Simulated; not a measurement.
# RbNaO: consecutive steps of a trajectory

Method: DFT PBE, scalar-relativistic, plane waves, PAW. Settings: plane waves to 420 eV, k-mesh 2×2×2 (shifted by 0.5, 0.5, 0.5 steps), Fermi–Dirac smearing 0.02 eV. The mesh is coarse. No spin polarisation.

18 atoms, starting at 1.00 times the perfect crystal's volume (space group P4/nmm, the cell as given, not relaxed at this level); Nosé–Hoover thermostat at 200 K, fixed cell; 44 steps of 1 fs. The run is short and not equilibrated.

Positions in Å, velocities in 0.01 Å/fs, forces in eV/Å; dE is the potential energy from the first frame shown.

```xyz
18
Lattice="-4.0502 4.0502 0.0000 0.0000 0.0000 -6.4940 -4.0502 -8.1004 0.0000" Properties=species:S:1:pos:R:3:v100:R:3:forces:R:3 pbc="T T T" time_fs=15.00 dE_eV=0.0000 T_K=163
Rb   -2.0440   -4.0542   -2.3214   -0.1254   -0.0263   -0.0218    0.0099    0.0120    0.0311
Rb   -2.0343   -0.0681   -2.3244   -0.0588   -0.4473   -0.0419    0.0508    0.1230    0.0304
Rb   -6.0758   -4.0095   -2.3342   -0.0004    0.2685   -0.1103    0.0474   -0.0501   -0.0136
Rb   -4.0298   -2.0174   -4.1817    0.1330    0.0547   -0.0325   -0.0542    0.0556    0.0784
Rb   -4.0020    2.0249   -4.2001    0.3165   -0.0046   -0.1531   -0.0865   -0.0580    0.1103
Rb   -4.0734   -6.0762   -4.1326   -0.1550   -0.0081    0.2850   -0.0072   -0.0274   -0.0974
Na   -4.1129   -4.0091    0.0528   -0.3463    0.2293    0.3082    0.3361   -0.1993   -0.2103
Na   -4.0254    0.0212   -0.0201    0.1290    0.1386   -0.1273   -0.1646   -0.0146    0.0314
Na    0.0402   -0.0567   -0.0196    0.2197   -0.3094   -0.1136   -0.2188    0.3167    0.0828
Na   -2.0725   -2.0349    0.0086   -0.2827   -0.0569    0.0514    0.1564    0.0436   -0.0303
Na   -2.0162    2.0596    0.0038    0.0882    0.1801   -0.0011    0.1303   -0.2269   -0.1202
Na   -6.0756   -2.0258    0.0124   -0.0391    0.0397    0.0874   -0.1658    0.1952    0.0220
O    -4.0944   -2.0415   -1.2646   -0.2730   -0.0794   -0.0979    0.0722    0.0957   -0.0862
O    -4.0571    2.0240   -1.2188   -0.0481   -0.0031    0.1542   -0.0061    0.0103   -0.2618
O    -4.0788   -6.0500   -1.2729   -0.1532    0.1430   -0.1328    0.1191   -0.0776   -0.0250
O    -2.0208   -3.9806   -5.2279    0.0169    0.3914    0.1154   -0.0374   -0.2312    0.1163
O    -2.0368    0.0168   -5.2670   -0.0490    0.0990   -0.1216    0.0887   -0.0419    0.1878
O    -6.0251   -4.0536   -5.2190    0.2523    0.0017    0.1868   -0.2704    0.0750    0.1545
18
Lattice="-4.0502 4.0502 0.0000 0.0000 0.0000 -6.4940 -4.0502 -8.1004 0.0000" Properties=species:S:1:pos:R:3:v100:R:3:forces:R:3 pbc="T T T" time_fs=16.00 dE_eV=0.0086 T_K=159
Rb   -2.0452   -4.0545   -2.3216   -0.1253   -0.0261   -0.0215    0.0113    0.0128    0.0336
Rb   -2.0349   -0.0726   -2.3248   -0.0582   -0.4459   -0.0416    0.0544    0.1304    0.0331
Rb   -6.0758   -4.0068   -2.3353    0.0001    0.2680   -0.1105    0.0495   -0.0531   -0.0116
Rb   -4.0284   -2.0168   -4.1821    0.1324    0.0554   -0.0316   -0.0582    0.0587    0.0810
Rb   -3.9988    2.0249   -4.2016    0.3155   -0.0053   -0.1518   -0.0917   -0.0609    0.1156
Rb   -4.0749   -6.0763   -4.1297   -0.1551   -0.0084    0.2839   -0.0079   -0.0291   -0.1047
Na   -4.1162   -4.0069    0.0559   -0.3318    0.2208    0.2991    0.3551   -0.2087   -0.2234
Na   -4.0242    0.0226   -0.0213    0.1219    0.1380   -0.1259   -0.1730   -0.0160    0.0335
Na    0.0423   -0.0597   -0.0207    0.2103   -0.2957   -0.1100   -0.2299    0.3336    0.0882
Na   -2.0753   -2.0355    0.0091   -0.2760   -0.0550    0.0501    0.1656    0.0471   -0.0324
Na   -2.0153    2.0613    0.0037    0.0938    0.1704   -0.0063    0.1359   -0.2381   -0.1266
Na   -6.0760   -2.0253    0.0133   -0.0463    0.0481    0.0883   -0.1734    0.2033    0.0232
O    -4.0971   -2.0423   -1.2656   -0.2686   -0.0734   -0.1030    0.0770    0.1006   -0.0820
O    -4.0576    2.0239   -1.2173   -0.0485   -0.0025    0.1382   -0.0063    0.0099   -0.2683
O    -4.0803   -6.0486   -1.2743   -0.1459    0.1383   -0.1341    0.1251   -0.0808   -0.0188
O    -2.0206   -3.9768   -5.2267    0.0146    0.3772    0.1224   -0.0393   -0.2434    0.1151
O    -2.0372    0.0177   -5.2681   -0.0436    0.0964   -0.1103    0.0922   -0.0445    0.1897
O    -6.0227   -4.0535   -5.2171    0.2356    0.0063    0.1961   -0.2865    0.0782    0.1549
18
Lattice="-4.0502 4.0502 0.0000 0.0000 0.0000 -6.4940 -4.0502 -8.1004 0.0000" Properties=species:S:1:pos:R:3:v100:R:3:forces:R:3 pbc="T T T" time_fs=17.00 dE_eV=0.0172 T_K=156
Rb   -2.0465   -4.0547   -2.3218   -0.1252   -0.0260   -0.0211    0.0127    0.0136    0.0357
Rb   -2.0355   -0.0771   -2.3252   -0.0576   -0.4445   -0.0412    0.0579    0.1376    0.0355
Rb   -6.0758   -4.0041   -2.3364    0.0007    0.2674   -0.1106    0.0515   -0.0561   -0.0095
Rb   -4.0271   -2.0163   -4.1824    0.1317    0.0561   -0.0307   -0.0623    0.0616    0.0835
Rb   -3.9957    2.0248   -4.2031    0.3145   -0.0060   -0.1505   -0.0968   -0.0638    0.1209
Rb   -4.0765   -6.0764   -4.1269   -0.1553   -0.0088    0.2828   -0.0086   -0.0309   -0.1118
Na   -4.1195   -4.0047    0.0588   -0.3166    0.2119    0.2895    0.3731   -0.2174   -0.2362
Na   -4.0230    0.0240   -0.0226    0.1145    0.1373   -0.1245   -0.1810   -0.0174    0.0357
Na    0.0444   -0.0626   -0.0218    0.2005   -0.2814   -0.1062   -0.2404    0.3498    0.0934
Na   -2.0780   -2.0360    0.0096   -0.2689   -0.0530    0.0487    0.1747    0.0507   -0.0343
Na   -2.0144    2.0630    0.0037    0.0996    0.1602   -0.0117    0.1409   -0.2486   -0.1326
Na   -6.0765   -2.0248    0.0141   -0.0537    0.0568    0.0894   -0.1804    0.2106    0.0244
O    -4.0998   -2.0430   -1.2667   -0.2638   -0.0672   -0.1078    0.0817    0.1053   -0.0774
O    -4.0581    2.0239   -1.2160   -0.0489   -0.0019    0.1219   -0.0066    0.0095   -0.2741
O    -4.0817   -6.0472   -1.2756   -0.1382    0.1333   -0.1351    0.1309   -0.0836   -0.0124
O    -2.0205   -3.9731   -5.2255    0.0122    0.3622    0.1293   -0.0411   -0.2549    0.1135
O    -2.0376    0.0187   -5.2692   -0.0379    0.0936   -0.0988    0.0953   -0.0470    0.1910
O    -6.0204   -4.0534   -5.2151    0.2179    0.0111    0.2055   -0.3016    0.0810    0.1546
18
Lattice="-4.0502 4.0502 0.0000 0.0000 0.0000 -6.4940 -4.0502 -8.1004 0.0000" Properties=species:S:1:pos:R:3:v100:R:3:forces:R:3 pbc="T T T" time_fs=18.00 dE_eV=0.0257 T_K=152
Rb   -2.0477   -4.0550   -2.3220   -0.1251   -0.0258   -0.0207    0.0143    0.0144    0.0376
Rb   -2.0361   -0.0815   -2.3256   -0.0569   -0.4429   -0.0408    0.0615    0.1447    0.0377
Rb   -6.0757   -4.0014   -2.3375    0.0013    0.2668   -0.1107    0.0533   -0.0590   -0.0072
Rb   -4.0258   -2.0157   -4.1827    0.1310    0.0568   -0.0298   -0.0664    0.0644    0.0859
Rb   -3.9925    2.0247   -4.2046    0.3134   -0.0067   -0.1491   -0.1017   -0.0664    0.1262
Rb   -4.0780   -6.0765   -4.1241   -0.1554   -0.0091    0.2815   -0.0094   -0.0326   -0.1187
Na   -4.1226   -4.0026    0.0617   -0.3006    0.2026    0.2794    0.3898   -0.2255   -0.2483
Na   -4.0219    0.0253   -0.0238    0.1068    0.1365   -0.1230   -0.1885   -0.0188    0.0379
Na    0.0463   -0.0654   -0.0229    0.1902   -0.2665   -0.1022   -0.2501    0.3650    0.0985
Na   -2.0807   -2.0365    0.0101   -0.2614   -0.0508    0.0472    0.1835    0.0541   -0.0362
Na   -2.0133    2.0645    0.0035    0.1056    0.1496   -0.0174    0.1453   -0.2583   -0.1384
Na   -6.0771   -2.0242    0.0150   -0.0614    0.0657    0.0904   -0.1867    0.2170    0.0256
O    -4.1024   -2.0436   -1.2678   -0.2588   -0.0608   -0.1124    0.0863    0.1096   -0.0724
O    -4.0586    2.0239   -1.2149   -0.0493   -0.0014    0.1052   -0.0068    0.0090   -0.2793
O    -4.0831   -6.0459   -1.2770   -0.1301    0.1282   -0.1357    0.1363   -0.0861   -0.0060
O    -2.0204   -3.9695   -5.2241    0.0097    0.3466    0.1361   -0.0428   -0.2658    0.1115
O    -2.0380    0.0196   -5.2701   -0.0321    0.0908   -0.0873    0.0980   -0.0495    0.1919
O    -6.0183   -4.0533   -5.2130    0.1993    0.0160    0.2148   -0.3158    0.0836    0.1536
18
Lattice="-4.0502 4.0502 0.0000 0.0000 0.0000 -6.4940 -4.0502 -8.1004 0.0000" Properties=species:S:1:pos:R:3:v100:R:3:forces:R:3 pbc="T T T" time_fs=19.00 dE_eV=0.0340 T_K=148
Rb   -2.0490   -4.0553   -2.3222   -0.1249   -0.0257   -0.0202    0.0159    0.0152    0.0391
Rb   -2.0366   -0.0859   -2.3260   -0.0562   -0.4414   -0.0404    0.0650    0.1516    0.0396
Rb   -6.0757   -3.9988   -2.3386    0.0019    0.2662   -0.1108    0.0549   -0.0618   -0.0047
Rb   -4.0245   -2.0151   -4.1830    0.1303    0.0575   -0.0288   -0.0707    0.0671    0.0881
Rb   -3.9894    2.0247   -4.2061    0.3123   -0.0075   -0.1477   -0.1065   -0.0689    0.1316
Rb   -4.0796   -6.0766   -4.1213   -0.1555   -0.0095    0.2802   -0.0102   -0.0343   -0.1253
Na   -4.1255   -4.0007    0.0644   -0.2840    0.1930    0.2688    0.4053   -0.2329   -0.2599
Na   -4.0209    0.0267   -0.0250    0.0987    0.1358   -0.1213   -0.1955   -0.0202    0.0401
Na    0.0482   -0.0680   -0.0239    0.1795   -0.2509   -0.0980   -0.2593    0.3794    0.1033
Na   -2.0833   -2.0370    0.0106   -0.2536   -0.0485    0.0457    0.1920    0.0576   -0.0379
Na   -2.0123    2.0660    0.0033    0.1118    0.1386   -0.0233    0.1491   -0.2672   -0.1438
Na   -6.0777   -2.0235    0.0160   -0.0694    0.0750    0.0915   -0.1923    0.2227    0.0268
O    -4.1049   -2.0442   -1.2689   -0.2535   -0.0540   -0.1166    0.0909    0.1137   -0.0670
O    -4.0591    2.0239   -1.2139   -0.0497   -0.0008    0.0882   -0.0069    0.0086   -0.2837
O    -4.0843   -6.0447   -1.2783   -0.1218    0.1230   -0.1358    0.1415   -0.0884    0.0006
O    -2.0203   -3.9661   -5.2227    0.0070    0.3303    0.1428   -0.0445   -0.2760    0.1092
O    -2.0383    0.0205   -5.2709   -0.0261    0.0877   -0.0757    0.1003   -0.0519    0.1921
O    -6.0164   -4.0531   -5.2108    0.1799    0.0212    0.2241   -0.3290    0.0858    0.1518
18
Lattice="-4.0502 4.0502 0.0000 0.0000 0.0000 -6.4940 -4.0502 -8.1004 0.0000" Properties=species:S:1:pos:R:3:v100:R:3:forces:R:3 pbc="T T T" time_fs=20.00 dE_eV=0.0422 T_K=144
Rb   -2.0502   -4.0555   -2.3224   -0.1248   -0.0255   -0.0198    0.0177    0.0160    0.0404
Rb   -2.0372   -0.0903   -2.3264   -0.0555   -0.4397   -0.0399    0.0685    0.1584    0.0413
Rb   -6.0757   -3.9961   -2.3397    0.0025    0.2655   -0.1109    0.0564   -0.0646   -0.0021
Rb   -4.0232   -2.0145   -4.1832    0.1295    0.0583   -0.0278   -0.0749    0.0697    0.0902
Rb   -3.9863    2.0246   -4.2076    0.3111   -0.0083   -0.1462   -0.1112   -0.0712    0.1370
Rb   -4.0811   -6.0767   -4.1185   -0.1557   -0.0099    0.2788   -0.0110   -0.0360   -0.1318
Na   -4.1283   -3.9988    0.0670   -0.2667    0.1831    0.2577    0.4193   -0.2396   -0.2707
Na   -4.0199    0.0280   -0.0262    0.0904    0.1349   -0.1196   -0.2020   -0.0217    0.0422
Na    0.0499   -0.0704   -0.0248    0.1685   -0.2348   -0.0936   -0.2677    0.3927    0.1079
Na   -2.0858   -2.0375    0.0110   -0.2454   -0.0460    0.0441    0.2002    0.0609   -0.0394
Na   -2.0111    2.0673    0.0030    0.1181    0.1272   -0.0295    0.1523   -0.2753   -0.1489
Na   -6.0785   -2.0227    0.0169   -0.0776    0.0845    0.0927   -0.1972    0.2275    0.0279
O    -4.1074   -2.0447   -1.2701   -0.2479   -0.0471   -0.1205    0.0955    0.1175   -0.0612
O    -4.0596    2.0239   -1.2131   -0.0501   -0.0003    0.0710   -0.0070    0.0081   -0.2874
O    -4.0855   -6.0435   -1.2797   -0.1131    0.1176   -0.1356    0.1463   -0.0903    0.0073
O    -2.0202   -3.9629   -5.2213    0.0043    0.3134    0.1494   -0.0461   -0.2855    0.1063
O    -2.0385    0.0214   -5.2716   -0.0200    0.0845   -0.0641    0.1021   -0.0542    0.1919
O    -6.0147   -4.0529   -5.2085    0.1597    0.0264    0.2332   -0.3409    0.0876    0.1491
18
Lattice="-4.0502 4.0502 0.0000 0.0000 0.0000 -6.4940 -4.0502 -8.1004 0.0000" Properties=species:S:1:pos:R:3:v100:R:3:forces:R:3 pbc="T T T" time_fs=21.00 dE_eV=0.0500 T_K=141
Rb   -2.0515   -4.0558   -2.3226   -0.1246   -0.0253   -0.0193    0.0196    0.0167    0.0413
Rb   -2.0377   -0.0947   -2.3268   -0.0547   -0.4380   -0.0394    0.0720    0.1652    0.0427
Rb   -6.0757   -3.9935   -2.3409    0.0032    0.2648   -0.1109    0.0576   -0.0674    0.0007
Rb   -4.0219   -2.0140   -4.1835    0.1286    0.0591   -0.0268   -0.0794    0.0721    0.0921
Rb   -3.9832    2.0245   -4.2090    0.3099   -0.0091   -0.1446   -0.1158   -0.0733    0.1424
Rb   -4.0827   -6.0768   -4.1157   -0.1558   -0.0103    0.2773   -0.0119   -0.0376   -0.1380
Na   -4.1308   -3.9970    0.0695   -0.2489    0.1730    0.2462    0.4318   -0.2457   -0.2808
Na   -4.0190    0.0294   -0.0274    0.0818    0.1340   -0.1179   -0.2080   -0.0232    0.0445
Na    0.0515   -0.0727   -0.0257    0.1572   -0.2181   -0.0890   -0.2754    0.4050    0.1123
Na   -2.0882   -2.0379    0.0115   -0.2369   -0.0434    0.0424    0.2082    0.0640   -0.0407
Na   -2.0099    2.0685    0.0027    0.1246    0.1155   -0.0358    0.1548   -0.2825   -0.1537
Na   -6.0793   -2.0218    0.0178   -0.0859    0.0941    0.0939   -0.2015    0.2314    0.0290
O    -4.1099   -2.0451   -1.2713   -0.2421   -0.0399   -0.1240    0.0999    0.1210   -0.0551
O    -4.0601    2.0239   -1.2125   -0.0506    0.0001    0.0536   -0.0071    0.0077   -0.2903
O    -4.0866   -6.0423   -1.2810   -0.1042    0.1122   -0.1350    0.1508   -0.0919    0.0141
O    -2.0202   -3.9599   -5.2198    0.0015    0.2960    0.1557   -0.0476   -0.2943    0.1031
O    -2.0387    0.0222   -5.2722   -0.0138    0.0812   -0.0526    0.1035   -0.0565    0.1910
O    -6.0132   -4.0526   -5.2061    0.1389    0.0317    0.2421   -0.3516    0.0891    0.1454
```

Problem. What is the next frame?

Solution.
```xyz
18
Lattice="-4.0502 4.0502 0.0000 0.0000 0.0000 -6.4940 -4.0502 -8.1004 0.0000" Properties=species:S:1:pos:R:3:v100:R:3:forces:R:3 pbc="T T T" time_fs=22.00 dE_eV=0.0575 T_K=138
Rb   -2.0527   -4.0560   -2.3228   -0.1244   -0.0251   -0.0189    0.0216    0.0175    0.0419
Rb   -2.0383   -0.0991   -2.3272   -0.0539   -0.4362   -0.0390    0.0754    0.1719    0.0439
Rb   -6.0756   -3.9908   -2.3420    0.0038    0.2641   -0.1109    0.0586   -0.0702    0.0038
Rb   -4.0206   -2.0134   -4.1838    0.1278    0.0600   -0.0257   -0.0838    0.0743    0.0939
Rb   -3.9801    2.0244   -4.2104    0.3087   -0.0100   -0.1430   -0.1202   -0.0753    0.1478
Rb   -4.0843   -6.0769   -4.1129   -0.1560   -0.0107    0.2758   -0.0128   -0.0392   -0.1440
Na   -4.1332   -3.9953    0.0720   -0.2307    0.1626    0.2343    0.4427   -0.2511   -0.2901
Na   -4.0183    0.0307   -0.0286    0.0730    0.1330   -0.1160   -0.2134   -0.0247    0.0466
Na    0.0531   -0.0748   -0.0266    0.1455   -0.2009   -0.0842   -0.2824    0.4163    0.1163
Na   -2.0905   -2.0383    0.0119   -0.2280   -0.0406    0.0407    0.2159    0.0671   -0.0419
Na   -2.0086    2.0696    0.0023    0.1312    0.1036   -0.0424    0.1566   -0.2888   -0.1581
Na   -6.0802   -2.0208    0.0188   -0.0945    0.1039    0.0952   -0.2049    0.2345    0.0301
O    -4.1123   -2.0455   -1.2726   -0.2360   -0.0325   -0.1272    0.1043    0.1241   -0.0486
O    -4.0606    2.0239   -1.2120   -0.0510    0.0006    0.0360   -0.0071    0.0073   -0.2925
O    -4.0876   -6.0412   -1.2824   -0.0950    0.1066   -0.1340    0.1550   -0.0933    0.0210
O    -2.0202   -3.9570   -5.2182   -0.0014    0.2781    0.1618   -0.0490   -0.3023    0.0994
O    -2.0388    0.0230   -5.2727   -0.0076    0.0778   -0.0411    0.1045   -0.0587    0.1896
O    -6.0120   -4.0522   -5.2036    0.1174    0.0371    0.2508   -0.3609    0.0904    0.1408
```

Wall times with 18 atoms in the input: PBE single point, 2.8 s; PBE dynamics run, 56 s. They ran on 4 threads (processor not recorded). Launch command: `dft run input.yaml --threads 4 --pin off --max-ram 5120MiB --backend cpu --events-out ev --progress --plain --runs-dir out`. This isn't a like-for-like benchmark. The program was a development build.
